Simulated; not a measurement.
# InTe (Fm-3m): a series of runs, part 2 of 2

The steps go on from the part before.

### 6 Single point, PBE

input.yaml

```yaml
crystal:
  lattice:
    - [0.0, 3.08, 3.08]
    - [3.08, 0.0, 3.08]
    - [3.08, 3.08, 0.0]
  atoms:
    - { symbol: Te, position: [0.5, 0.5, 0.5] }
    - { symbol: In, position: [0.0, 0.0, 0.0] }
hamiltonian:
  xc: pbe
  pseudopotentials: { kind: paw }
kpoints:
  mp_grid: { grid: [8, 8, 8] }
scf:
  occupations: { method: gaussian, width: 0.017 }
output:
  forces: true
  stress: true
  eigenvalues: true
```

Potentials or basis: built-in PAW.

Launch:

```sh
dft run input.yaml --threads 2 --pin off --max-ram 5632MiB --backend cpu --events-out ev --progress --plain --runs-dir out
```

Log:

```text
Warning: RAYON_NUM_THREADS=2 ignored (pool sized by the plan → 2); use --threads N
Engine: dft, x86_64-unknown-linux-gnu
Pseudopotentials: kind: paw
Pseudopotential: Te, paw, valence charge 16, recommended cutoff 420 eV (normal), Te.paw
Pseudopotential: In, paw, valence charge 13, recommended cutoff 420 eV (normal), In.paw
Functional definition: PBE
  parameter kappa = 0.804
  parameter beta = 0.06672455060314922
  exchange = pbe_x(kappa = kappa, mu = beta*pi^2/3)
  correlation = pbe_c(beta = beta)
Crystal: 2 atoms, lattice volume = 58.436 Å³
Basis set: ecut = 420 eV, 1139 PW (Γ), exchange–correlation on 60×60×60 points (8 copies of the dense FFT grid, shifted against one another)
Bands: 19, of which v1, the nominal top of the filled ones, is band 15 counted from 1 (14 counted from 0)
Symmetry: 48 space group operations
Space group: Fm-3m (ITA 225), of the structure as read, at distance tolerance 3.9e-5 Å
k-points: 29 of 512
Non-local potential: Te, projectors of the file, l = 0: 2, l = 1: 2, l = 2: 2, l = 3: 2
Non-local potential: In, projectors of the file, l = 0: 2, l = 1: 2, l = 2: 2, l = 3: 2
PAW form: soft (Blöchl's): semilocal exchange-correlation on the pseudo side does not see the compensation charge
PAW one-centre angular grid: Te, 590 points (default); XC on 64 Gauss nodes
PAW one-centre angular grid: In, 590 points (default); XC on 64 Gauss nodes
Initial density: superposition of atomic densities (neutral atoms: chi_scale 0, normalization atom), corrected by the library's trained network
Initial wavefunctions: pseudopotential atomic-orbital guess
Functional: x = pbe(κ = 0.804, μ = 0.2195149727645171), c = pbe(β = 0.06672455060314922)
SCF iter   1: F=—  HF=-12578.346353 eV  |F-HF|=—  |Δ(HF+E_count)|=         —  Δρ=8.94e-4  dr2=4.26e-4  ethr=1.77e-3  ⟨swp⟩=6.6  Hψ=2987  notcnv=0
preconditioner: auto → Kerker (q_TF=auto, 2.428 Å⁻¹)  [metal: Δε(μ)=0.007 eV  Ē_g=14.379 eV  σ=0.017 eV  W_gap=0.23  n_scr=14 (ndim 8)  ℏωp=21.2 eV  f_vac=0.009  D(μ)=5.94/eV (n_scr^D=64)]
SCF iter   2: F=—  HF=-12578.344942 eV  |F-HF|=—  |Δ(HF+E_count)|=   1.41e-3  Δρ=6.02e-4  dr2=3.33e-4  ethr=1.47e-6  ⟨swp⟩=2.2  Hψ=1265  notcnv=0  defer=3
SCF iter   3: F=—  HF=-12578.344980 eV  |F-HF|=—  |Δ(HF+E_count)|=   3.77e-5  Δρ=3.05e-4  dr2=9.34e-5  ethr=1.15e-6  ⟨swp⟩=2.1  Hψ=816  notcnv=0  defer=3
SCF iter   4: F=—  HF=-12578.345009 eV  |F-HF|=—  |Δ(HF+E_count)|=   2.92e-5  Δρ=1.59e-4  dr2=1.54e-5  ethr=3.22e-7  ⟨swp⟩=2.0  Hψ=655  notcnv=0  defer=3
SCF iter   5: F=—  HF=-12578.345022 eV  |F-HF|=—  |Δ(HF+E_count)|=   1.24e-5  Δρ=9.90e-5  dr2=3.60e-6  ethr=5.32e-8  ⟨swp⟩=2.0  Hψ=670  notcnv=0  defer=3
SCF iter   6: F=—  HF=-12578.345022 eV  |F-HF|=—  |Δ(HF+E_count)|=   3.52e-7  Δρ=3.66e-5  dr2=6.04e-7  ethr=1.24e-8  ⟨swp⟩=2.0  Hψ=794  notcnv=0  defer=3
SCF iter   7: F=-12578.345022 eV  HF=-12578.345022 eV  |F-HF|=4.75e-8  |Δ(HF+E_count)|=   2.35e-7  Δρ=1.10e-5  dr2=5.45e-8  ethr=3.45e-10  ⟨swp⟩=4.9  Hψ=2494  notcnv=0
SCF 1 converged in 7 iterations: F = -12578.345022 eV  dr2 = 5.45e-8
SCF converged after 7 iterations
Free energy (F): -12578.345022 eV
Harris-Foulkes:  -12578.345022 eV  (|F-HF|=4.75e-8)
Internal energy: -12578.344186 eV  (E = F + TS)
E sigma→0 (E₀):  -12578.344604 eV
Entropy (-TS):   -0.000836 eV (-0.418 meV/atom)
Fermi energy:    10.044202 eV
--- Per-component energies (eV) ---
  E_band       = -276.656736
  E_kinetic    = 422.846530
  E_local      = -2317.895687  (includes V_loc(G=0)·N_el)
  E_nonlocal   = 56.698343
  E_hartree    = 1223.363467
  E_xc         = -340.354294
  E_vxc        = -204.299808  (∫ρ·V_xc dr)
  E_paw        = -8815.661478  (= ΣΔE_a)
  E_vpaw       = -680.719614  (= ΣTr[D̂ρ^β])
  E_aug_tail   = -0.000139  (compensation charges beyond the density's cutoff)
  E_ewald      = -2807.340929
  E_smearing   = -0.000836  (= −TS)
  E_closure    = -0.000000  (closes the sum)
  Σ components = -12578.345022   (vs F -12578.345022, Δ=0.00e0)
--- Forces (eV/Å), atoms counted from 1 ---
  atom   1  Te     0.00000000    -0.00000000     0.00000000
  atom   2  In    -0.00000000     0.00000000    -0.00000000
  max |Σ_I F_I| component: 3.21e-29 eV/Å
--- Stress (GPa, compression-positive) ---
        3.038621      -0.000000      -0.000000
       -0.000000       3.038621      -0.000000
       -0.000000      -0.000000       3.038621
  P = ⅓ Tr σ = 3.0386 GPa (30.386 kbar)
--- Band table (eV; the first three rows and the last of 29) ---
  k-point 0: bands = ["-27.1213", "-27.1213", "-27.1183", "-27.1183", "-27.1183", "-4.8071", "-4.8071", "-4.7854", "-4.7854", "-4.7854", "-2.7165", "7.7004", "8.2752", "8.2752", "8.2752", "15.2337", "15.2337", "15.2337", "15.4781"]
  k-point 1: bands = ["-27.1213", "-27.1213", "-27.1182", "-27.1181", "-27.1181", "-4.8114", "-4.8114", "-4.7855", "-4.7821", "-4.7821", "-2.5874", "6.2762", "8.2954", "8.2954", "9.5148", "14.1911", "14.3235", "14.3235", "15.5875"]
  k-point 2: bands = ["-27.1212", "-27.1212", "-27.1180", "-27.1178", "-27.1178", "-4.8232", "-4.8232", "-4.7860", "-4.7725", "-4.7725", "-2.2313", "4.6816", "8.3641", "8.3641", "10.5057", "13.0890", "13.0970", "13.0970", "15.9534"]
  k-point 28: bands = ["-27.1215", "-27.1207", "-27.1176", "-27.1176", "-27.1166", "-4.9482", "-4.8166", "-4.7754", "-4.7754", "-4.7432", "-0.9401", "4.4147", "5.4682", "5.4682", "10.2411", "12.4985", "15.2290", "15.2290", "18.0635"]
```

It took 0.63 s on 2 threads of Intel Xeon 6975P-C (Granite Rapids), shared host; peak memory 0.39 GiB.

What came out:

| Item | Value |
| --- | --- |
| Free energy | -12578.3450 eV |
| Pressure | 3.0 GPa |
| Band gap on the k mesh | none (metal or under the smearing width) |

Levels at points of the mesh, in eV from the Fermi level:
```tsv
k point	band 12	band 13	band 14	band 15	band 16	band 17	band 18	band 19
(0.00, 0.00, 0.00)	-2.34	-1.77	-1.77	-1.77	5.19	5.19	5.19	5.43
(0.00, 0.00, -0.50)	-7.13	-1.52	-1.52	1.00	1.83	1.83	2.00	8.56
(0.00, -0.50, -0.50)	-5.40	-4.14	-3.41	-3.41	2.64	6.78	6.78	7.96
```

Spin-orbit coupling is left out, which matters for the levels of Te.

### 7 Summary

| smearing | gap on the mesh (eV) | pressure (GPa) |
| --- | --- | --- |
| gaussian 0.013 eV | none | 3.0 |
| gaussian 0.014 eV | none | 3.0 |
| gaussian 0.015 eV | none | 3.0 |
| gaussian 0.016 eV | none | 3.0 |
| gaussian 0.017 eV | none | 3.0 |

Alike in all rows: task single point; level PBE; potentials or basis built-in PAW; no spin polarisation; cell as given; k mesh 8 × 8 × 8; cutoff (eV) 420.

Every run on the cell as given and a fine mesh finds a metal.

Absolute energies hang on the potentials; compare differences alone.
